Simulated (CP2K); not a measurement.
Set up this calculation in CP2K 2026.2, as the native input.

| Property | Result |
| --- | --- |
| Task | single point |
| Functional | PBEsol |
| Potentials or basis | POTENTIAL_UZH Os GTH-PBE-q16, Ti GTH-PBE-q12; TZVP-MOLOPT-PBE-GTH basis |
| Density cutoff | 6123 eV |
| k mesh | 9 × 9 × 9 |
| Occupations | fermi-dirac, width 0.05 eV |
| Spin | no spin polarisation |
| SCF solver | diagonalisation with k points |
| Quickstep method | GPW |
| EPS_DEFAULT | 1.0E-10 |
| EPS_SCF | 1.0E-6 |
| MAX_SCF | 100 |
| SCF_GUESS | ATOMIC |
| k points reduced by the point group | yes |
| Mesh centred on Gamma | yes |
| CHOLESKY | OFF |
| EPS_EIGVAL | 1.0E-7 |
| MIXING METHOD | BROYDEN_MIXING |
| MIXING ALPHA | 0.4 |
| NBUFFER | 8 |
| NGRIDS | 4 |
| Basis sets | Os TZVP-MOLOPT-PBE-GTH-q16, Ti TZVP-MOLOPT-PBE-GTH-q12 |
| Potentials | Os GTH-PBE-q16 of POTENTIAL_UZH, Ti GTH-PBE-q12 of POTENTIAL_UZH |
| ADDED_MOS | [16] |
| REL_CUTOFF (Ry) | 60 Ry |
| MIXING BETA (1/bohr) | 1.5 1/bohr |
| CUTOFF of the grids | 450 Ry |

The system is TiOs.

```
CELL_PARAMETERS angstrom
3.08000 0.00000 0.00000
0.00000 3.08000 0.00000
0.00000 0.00000 3.08000
ATOMIC_POSITIONS crystal
Os 0.01376 0.01004 0.00336
Ti 0.47729 0.51342 0.48731
```

The cell isn't the ideal one: atoms moved at random, drawn with an rms of 0.05 Å.

These files were run (other wordings do the same):

tios_scf.inp

```
&GLOBAL
  PROJECT tios_scf
  RUN_TYPE ENERGY_FORCE
  PRINT_LEVEL LOW
&END GLOBAL
&FORCE_EVAL
  METHOD QS
  STRESS_TENSOR ANALYTICAL
  &DFT
    BASIS_SET_FILE_NAME BASIS_MOLOPT_UZH
    POTENTIAL_FILE_NAME POTENTIAL_UZH
    &MGRID
      CUTOFF 450
      REL_CUTOFF 60
      NGRIDS 4
    &END MGRID
    &QS
      METHOD GPW
      EPS_DEFAULT 1.0E-10
    &END QS
    &KPOINTS
      SCHEME MONKHORST-PACK 9 9 9
      GAMMA_CENTERED T
      SYMMETRY T
      SYMMETRY_BACKEND SPGLIB
    &END KPOINTS
    &SCF
      SCF_GUESS ATOMIC
      EPS_SCF 1.0E-6
      MAX_SCF 100
      ADDED_MOS 16
      CHOLESKY OFF
      EPS_EIGVAL 1.0E-7
      &DIAGONALIZATION ON
        ALGORITHM STANDARD
      &END DIAGONALIZATION
      &MIXING ON
        METHOD BROYDEN_MIXING
        ALPHA 0.4
        BETA 1.5
        NBUFFER 8
      &END MIXING
      &SMEAR ON
        METHOD FERMI_DIRAC
        ELECTRONIC_TEMPERATURE 580.23
      &END SMEAR
    &END SCF
    &XC
      &XC_FUNCTIONAL
        &GGA_X_PBE_SOL
        &END GGA_X_PBE_SOL
        &GGA_C_PBE_SOL
        &END GGA_C_PBE_SOL
      &END XC_FUNCTIONAL
    &END XC
    &PRINT
      &KPOINTS ON
      &END KPOINTS
      &MULLIKEN ON
      &END MULLIKEN
      &MO ON
        ENERGIES T
        OCCUPATION_NUMBERS T
        &EACH
          QS_SCF 0
        &END EACH
        ADD_LAST NUMERIC
      &END MO
      &LOWDIN ON
      &END LOWDIN
      &HIRSHFELD ON
        SHAPE_FUNCTION DENSITY
      &END HIRSHFELD
      &E_DENSITY_CUBE ON
        STRIDE 1
      &END E_DENSITY_CUBE
      &V_HARTREE_CUBE ON
        STRIDE 1
      &END V_HARTREE_CUBE
      &ELF_CUBE ON
        STRIDE 1
      &END ELF_CUBE
    &END PRINT
  &END DFT
  &SUBSYS
    &CELL
      A 3.0800000000 0.0000000000 0.0000000000
      B 0.0000000000 3.0800000000 0.0000000000
      C 0.0000000000 0.0000000000 3.0800000000
      PERIODIC XYZ
    &END CELL
    &COORD
      SCALED
      Os  0.0137600000 0.0100430000 0.0033640000
      Ti  0.4772870000 0.5134240000 0.4873120000
    &END COORD
    &KIND Os
      BASIS_SET TZVP-MOLOPT-PBE-GTH-q16
      POTENTIAL GTH-PBE-q16
    &END KIND
    &KIND Ti
      BASIS_SET TZVP-MOLOPT-PBE-GTH-q12
      POTENTIAL GTH-PBE-q12
    &END KIND
    &PRINT
      &ATOMIC_COORDINATES ON
      &END ATOMIC_COORDINATES
      &CELL ON
      &END CELL
    &END PRINT
  &END SUBSYS
  &PRINT
    &FORCES ON
    &END FORCES
    &STRESS_TENSOR ON
    &END STRESS_TENSOR
  &END PRINT
&END FORCE_EVAL
```

Potentials or basis: POTENTIAL_UZH Os GTH-PBE-q16, Ti GTH-PBE-q12; TZVP-MOLOPT-PBE-GTH basis.

Launch:

```bash
$ OMP_NUM_THREADS=1 cp2k.psmp -i tios_scf.inp -o tios_scf.out
```

Results of the run:

```yaml
Pressure: -2.3 GPa
Largest_force: 0.896 eV/Å
Band_gap_on_the_k_mesh: none (metal or under the smearing width)
Mulliken_charges: Os -0.36; Ti +0.36 e
Hirshfeld_charges: Os -0.06; Ti +0.06 e
```

Caveat: Mulliken charges move with the basis; the potentials were made for another functional, which shifts forces and pressure; the basis of atomic orbitals isn't converged, which shifts pressures, moduli and gaps.

It took 2.2 min on 1 thread of Arm Neoverse V2, with other jobs on the host, peak memory 0.47 GiB.
